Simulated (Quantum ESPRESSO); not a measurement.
# Sn2Ir (Fm-3m) in Quantum ESPRESSO: single point with PBEsol

Aim: the single point of Sn2Ir with PBEsol.

All numbers are computed with Quantum ESPRESSO 7.5; they aren't measurements. Logs are shortened: lines on timing, memory, paths and dates and some standing lists are left out, and cuts for length are marked.

## (1) The structure

It takes space group Fm-3m (No. 225, cubic). Conventional cell: a = 6.338 Å, b = 6.338 Å, c = 6.338 Å, α = 90.00°, β = 90.00°, γ = 90.00°. Ir (site symmetry m-3m) is surrounded by 8 Sn at 2.74 Å. Sn (site symmetry -43m) is surrounded by 4 Ir at 2.74 Å.

## (2) Single point, PBEsol

Input file run.py:

```python
import numpy as np
from ase.calculators.espresso import Espresso, EspressoProfile
from ase.io import read

atoms = read('POSCAR')

input_data = {
    'control': {'calculation': 'scf', 'prefix': 'pwscf', 'outdir': './tmp', 'tprnfor': True, 'tstress': True, 'disk_io': 'nowf'},
    'system': {'ecutwfc': 68.0, 'ecutrho': 544.0, 'nbnd': 30, 'occupations': 'smearing', 'smearing': 'fd', 'degauss': 0.00367493},
    'electrons': {'conv_thr': 6e-10, 'electron_maxstep': 120, 'mixing_beta': 0.5},
}
pseudopotentials = {'Sn': 'sn_pbesol_v1.4.uspp.F.UPF', 'Ir': 'ir_pbesol_v1.2.uspp.F.UPF'}
profile = EspressoProfile(command='mpirun -n 2 pw.x -nk 2', pseudo_dir='pseudo')
dft = Espresso(profile=profile, input_data=input_data, pseudopotentials=pseudopotentials, kpts=(7, 7, 7), koffset=(0, 0, 0))
atoms.calc = dft

print(f'energy {atoms.get_potential_energy():.8f} eV')
print('forces (eV/A)')
print(np.round(atoms.get_forces(), 6))
print('stress (eV/A^3, Voigt)')
print(np.round(atoms.get_stress(), 8))
print(f'Fermi level {dft.get_fermi_level():.4f} eV')
```

Input file POSCAR:

```
Sn2Ir
1.0
    0.0000000000      3.1690000000      3.1690000000
    3.1690000000      0.0000000000      3.1690000000
    3.1690000000      3.1690000000      0.0000000000
Ir Sn
1 2
Direct
    0.0000000000      0.0000000000      0.0000000000
    0.7500000000      0.7500000000      0.7500000000
    0.2500000000      0.2500000000      0.2500000000
```

Potentials or basis: GBRV 1.5 PBEsol.

Command:

```
$ OMP_NUM_THREADS=1 python run.py
```

What it wrote:

```text
energy -6797.00426514 eV
forces (eV/A)
[[ 0.  0. -0.]
 [ 0. -0.  0.]
 [-0.  0. -0.]]
stress (eV/A^3, Voigt)
[9.09e-05 9.09e-05 9.09e-05 0.00e+00 0.00e+00 0.00e+00]
Fermi level 14.4592 eV
```

espresso.pwi:

```text
&CONTROL
   calculation      = 'scf'
   tstress          = .true.
   tprnfor          = .true.
   outdir           = './tmp'
   prefix           = 'pwscf'
   disk_io          = 'nowf'
   pseudo_dir       = 'pseudo'
/
&SYSTEM
   nbnd             = 30
   ecutwfc          = 68.0
   ecutrho          = 544.0
   occupations      = 'smearing'
   degauss          = 0.00367493
   smearing         = 'fd'
   ntyp             = 2
   nat              = 3
   ibrav            = 0
/
&ELECTRONS
   electron_maxstep = 120
   conv_thr         = 6e-10
   mixing_beta      = 0.5
/
&IONS
/
&CELL
/
&FCP
/
&RISM
/
ATOMIC_SPECIES
Ir 192.217 ir_pbesol_v1.2.uspp.F.UPF
Sn 118.71 sn_pbesol_v1.4.uspp.F.UPF

K_POINTS automatic
7 7 7  0 0 0

CELL_PARAMETERS angstrom
0.00000000000000 3.16900000000000 3.16900000000000
3.16900000000000 0.00000000000000 3.16900000000000
3.16900000000000 3.16900000000000 0.00000000000000

ATOMIC_POSITIONS angstrom
Ir 0.0000000000 0.0000000000 0.0000000000  
Sn 4.7535000000 4.7535000000 4.7535000000  
Sn 1.5845000000 1.5845000000 1.5845000000
```

espresso.pwo:

```text
This program is part of the open-source Quantum ESPRESSO suite
     for quantum simulation of materials; please cite
         "P. Giannozzi et al., J. Phys.:Condens. Matter 21 395502 (2009);
         "P. Giannozzi et al., J. Phys.:Condens. Matter 29 465901 (2017);
         "P. Giannozzi et al., J. Chem. Phys. 152 154105 (2020);
     in publications or presentations arising from this work. More details at

Warning: card &CELL ignored
Warning: card &FCP ignored
Warning: card &RISM ignored

     Message from routine setup:
[... 7 lines left out ...]
     --------------------
     sticks:   dense  smooth     PW     G-vecs:    dense   smooth      PW
     Sum        2713    1345    379                92217    32647    5029

     Using Slab Decomposition

     bravais-lattice index     =            0
     lattice parameter (alat)  =       8.4691  a.u.
     unit-cell volume          =     429.5298 (a.u.)^3
     number of atoms/cell      =            3
     number of atomic types    =            2
     number of electrons       =        43.00
     number of Kohn-Sham states=           30
     kinetic-energy cutoff     =      68.0000  Ry
     charge density cutoff     =     544.0000  Ry
     scf convergence threshold =      6.0E-10
     mixing beta               =       0.5000
     number of iterations used =            8  plain     mixing
     Exchange-correlation= SLA  PW   PSX  PSC
                           (   1   4  10   8   0   0   0)

     celldm(1)=   8.469077  celldm(2)=   0.000000  celldm(3)=   0.000000
     celldm(4)=   0.000000  celldm(5)=   0.000000  celldm(6)=   0.000000

     crystal axes: (cart. coord. in units of alat)
               a(1) = (   0.000000   0.707107   0.707107 )
               a(2) = (   0.707107   0.000000   0.707107 )
               a(3) = (   0.707107   0.707107   0.000000 )

     reciprocal axes: (cart. coord. in units 2 pi/alat)
               b(1) = ( -0.707107  0.707107  0.707107 )
               b(2) = (  0.707107 -0.707107  0.707107 )
               b(3) = (  0.707107  0.707107 -0.707107 )

     PseudoPot. # 1 for Ir read from file:
     ir_pbesol_v1.2.uspp.F.UPF
     Pseudo is Ultrasoft + core correction, Zval = 15.0
     Generated by new atomic code, or converted to UPF format
     Using radial grid of  983 points,  7 beta functions with:
                l(1) =   0
                l(2) =   0
                l(3) =   1
                l(4) =   1
                l(5) =   1
                l(6) =   2
                l(7) =   2
     Q(r) pseudized with  8 coefficients,  rinner =    1.400   1.400   1.400
                                                       1.400   1.400

     PseudoPot. # 2 for Sn read from file:
     sn_pbesol_v1.4.uspp.F.UPF
     Pseudo is Ultrasoft + core correction, Zval = 14.0
     Generated by new atomic code, or converted to UPF format
     Using radial grid of  891 points,  6 beta functions with:
                l(1) =   0
                l(2) =   0
                l(3) =   1
                l(4) =   1
                l(5) =   2
                l(6) =   2
     Q(r) pseudized with  8 coefficients,  rinner =    1.350   1.350   1.350
                                                       1.350   1.350

     atomic species   valence    mass     pseudopotential
     Ir               15.00   192.21700     Ir( 1.00)
     Sn               14.00   118.71000     Sn( 1.00)

     48 Sym. Ops., with inversion, found

   Cartesian axes

     site n.     atom                  positions (alat units)
         1        Ir     tau(   1) = (   0.0000000   0.0000000   0.0000000  )
         2        Sn     tau(   2) = (   1.0606602   1.0606602   1.0606602  )
         3        Sn     tau(   3) = (   0.3535534   0.3535534   0.3535534  )

     number of k points=    20  Fermi-Dirac smearing, width (Ry)=  0.0037
                       cart. coord. in units 2pi/alat
        k(    1) = (   0.0000000   0.0000000   0.0000000), wk =   0.0058309
        k(    2) = (   0.1010153   0.1010153  -0.1010153), wk =   0.0466472
        k(    3) = (   0.2020305   0.2020305  -0.2020305), wk =   0.0466472
        k(    4) = (   0.3030458   0.3030458  -0.3030458), wk =   0.0466472
        k(    5) = (   0.2020305  -0.0000000   0.0000000), wk =   0.0349854
        k(    6) = (   0.3030458   0.1010153  -0.1010153), wk =   0.1399417
[... 12 lines left out ...]
        k(   19) = (  -0.1010153  -0.5050763   0.7071068), wk =   0.1399417
        k(   20) = (  -0.0000000  -0.4040610   0.6060915), wk =   0.1399417

     Dense  grid:    92217 G-vectors     FFT dimensions: (  64,  64,  64)

     Smooth grid:    32647 G-vectors     FFT dimensions: (  45,  45,  45)

     Initial potential from superposition of free atoms

     starting charge      40.4999, renormalised to      43.0000

     negative rho (up, down):  3.786E-01 0.000E+00
     Starting wfcs are   30 randomized atomic wfcs

     Self-consistent Calculation

     iteration #  1     ecut=    68.00 Ry     beta= 0.50
     Davidson diagonalization with overlap
     ethr =  1.00E-02,  avg # of iterations =  5.8

     negative rho (up, down):  3.059E-01 0.000E+00
[... 85 lines left out ...]
     iteration # 11     ecut=    68.00 Ry     beta= 0.50
     Davidson diagonalization with overlap
     ethr =  3.26E-12,  avg # of iterations =  5.1

     negative rho (up, down):  3.172E-01 0.000E+00

     End of self-consistent calculation

          k = 0.0000 0.0000 0.0000 (  4015 PWs)   bands (ev):

   -33.9749 -33.9749 -33.9749  -7.0103  -7.0103  -6.8907  -6.8907  -6.8907
    -6.7304  -6.7304  -6.7304  -6.5958  -6.5958   2.9009  10.0603  10.0603
    10.0603  12.2434  12.3265  12.3265  18.1047  18.1047  18.1047  18.4029
    18.4029  18.4029  19.0460  19.0460  19.0460  20.3121
[... 17 lines left out ...]
   -33.9762 -33.9751 -33.9751  -6.8520  -6.8520  -6.8444  -6.8279  -6.8279
    -6.7920  -6.7899  -6.7899  -6.7595  -6.7595   4.9360   6.6344  10.6500
    10.6500  11.7548  12.3357  12.3357  14.6022  14.6022  15.6705  17.1132
    18.6370  18.6370  22.2025  23.0485  23.0485  24.9626

          k = 0.2020-0.0000 0.0000 (  4064 PWs)   bands (ev):

   -33.9752 -33.9750 -33.9750  -7.0063  -6.9632  -6.8984  -6.8759  -6.8759
    -6.7434  -6.7434  -6.7281  -6.6489  -6.5968   3.2392   9.1526  10.1619
    10.1619  11.9982  12.3573  13.4667  15.8878  16.0040  16.0040  18.2877
    18.7663  19.1569  19.1569  21.1138  21.1138  22.2366
[... 31 lines left out ...]
   -33.9755 -33.9751 -33.9750  -6.9815  -6.9369  -6.8888  -6.8744  -6.8603
    -6.7590  -6.7457  -6.7384  -6.6747  -6.6244   3.5676   8.5020  10.1578
    10.4661  11.9607  12.2947  13.9328  14.0121  15.7789  16.6796  17.5435
    18.5206  19.5776  19.6069  20.0767  22.5167  24.1029

          k = 0.4041-0.0000 0.0000 (  4064 PWs)   bands (ev):

   -33.9759 -33.9751 -33.9751  -6.9971  -6.9157  -6.8565  -6.8423  -6.8423
    -6.7726  -6.7726  -6.7681  -6.7218  -6.5991   4.2384   8.1226  10.5148
    10.5148  10.7782  12.4286  13.3731  13.9939  13.9939  14.9980  17.8314
    20.1469  20.4903  20.4903  23.7843  23.7843  23.9335
[... 10 lines left out ...]
   -33.9761 -33.9756 -33.9752  -6.9207  -6.8869  -6.8823  -6.8267  -6.8149
    -6.7985  -6.7944  -6.7514  -6.7383  -6.6816   6.0968   6.6666   9.2691
    10.5975  11.1287  11.9899  12.2622  13.1593  13.5182  16.3540  19.4208
    19.6211  20.0509  21.6890  22.9329  24.0665  26.0698

          k = 0.0000-0.4041 0.4041 (  4085 PWs)   bands (ev):

   -33.9759 -33.9757 -33.9751  -6.9226  -6.8608  -6.8444  -6.8377  -6.8366
    -6.7893  -6.7785  -6.7676  -6.7659  -6.6921   5.3871   7.0273   9.6096
    10.9237  11.3227  11.4713  12.7167  12.9038  14.4288  16.6950  18.0037
    19.3052  20.4599  21.9192  22.3327  22.5058  25.3210

          k = 0.6061-0.0000 0.0000 (  4084 PWs)   bands (ev):

   -33.9764 -33.9752 -33.9752  -6.9898  -6.9293  -6.8615  -6.8148  -6.8148
    -6.7963  -6.7963  -6.7707  -6.7178  -6.6009   5.7490   7.5855   8.6543
    11.2003  11.2003  12.3964  12.4248  12.4248  12.4881  15.6902  17.7998
    22.2321  22.2321  22.3350  23.9548  24.9479  25.9405

          k =-0.0000-0.6061 0.6061 (  4091 PWs)   bands (ev):

   -33.9764 -33.9754 -33.9752  -6.9708  -6.9191  -6.8809  -6.8089  -6.8063
    -6.8048  -6.8048  -6.7495  -6.7261  -6.6226   6.3208   7.2730   8.2493
    10.8991  11.4563  11.9029  12.0720  12.7924  12.7933  16.0340  18.2133
    21.3966  21.4747  23.1196  23.6648  25.2531  25.4382

          k = 0.4041 0.2020 0.0000 (  4060 PWs)   bands (ev):

   -33.9759 -33.9753 -33.9751  -6.9656  -6.8965  -6.8426  -6.8370  -6.8256
    -6.7934  -6.7842  -6.7721  -6.7373  -6.6367   4.5338   7.6796  10.1809
    10.8598  11.0451  12.2793  12.4833  13.5320  14.7064  16.0441  18.0559
    19.1709  19.5604  20.9511  22.5131  24.0873  24.8826
[... 17 lines left out ...]
   -33.9760 -33.9758 -33.9752  -6.9172  -6.9060  -6.8795  -6.8481  -6.8089
    -6.8022  -6.7779  -6.7543  -6.7118  -6.6900   6.5692   6.6575   8.9261
     9.8792  11.7420  11.7578  12.2713  12.6424  13.6612  17.1030  18.4849
    19.8240  20.9814  21.2012  23.3355  25.2380  25.6684

     the Fermi energy is    14.4592 ev

!    total energy              =    -499.57064284 Ry
     estimated scf accuracy    <          2.6E-10 Ry
     smearing contrib. (-TS)   =      -0.00061706 Ry
     internal energy E=F+TS    =    -499.57002578 Ry

     The total energy is F=E-TS. E is the sum of the following terms:
     one-electron contribution =    -138.64306937 Ry
     hartree contribution      =     102.73737011 Ry
     xc contribution           =    -135.56598914 Ry
     ewald contribution        =    -328.09833738 Ry

     convergence has been achieved in  11 iterations

     negative rho (up, down):  3.172E-01 0.000E+00

     Forces acting on atoms (cartesian axes, Ry/au):

     atom    1 type  1   force =     0.00000000    0.00000000   -0.00000000
     atom    2 type  2   force =     0.00000000   -0.00000000    0.00000000
     atom    3 type  2   force =    -0.00000000    0.00000000   -0.00000000

     Total force =     0.000000     Total SCF correction =     0.000000

     Computing stress (Cartesian axis) and pressure

     negative rho (up, down):  3.172E-01 0.000E+00
          total   stress  (Ry/bohr**3)                   (kbar)     P=       -0.15
  -0.00000099  -0.00000000  -0.00000000           -0.15       -0.00       -0.00
  -0.00000000  -0.00000099  -0.00000000           -0.00       -0.15       -0.00
  -0.00000000  -0.00000000  -0.00000099           -0.00       -0.00       -0.15

=------------------------------------------------------------------------------=
   JOB DONE.
=------------------------------------------------------------------------------=
```

It took 49 s on 2 MPI ranks of AMD EPYC 7R43 (Zen 3), shared host; peak memory 0.6 GiB.

Results:

```yaml
Free_energy: -6797.0049 eV
Pressure: 0.0 GPa
Band_gap_on_the_k_mesh: none (metal or under the smearing width)
```

Spin-orbit coupling is left out, which matters for the levels of Ir.

## (3) The reference run

An earlier run on the cell as given: functional PBEsol; potentials or basis GBRV 1.5 PBEsol; cutoff 925 eV; density cutoff 7401 eV; k mesh 7 × 7 × 7; occupations fermi-dirac, width 0.05 eV; no spin polarisation.

* Pressure: 0.0 GPa
* Band gap on the k mesh: none (metal or under the smearing width)
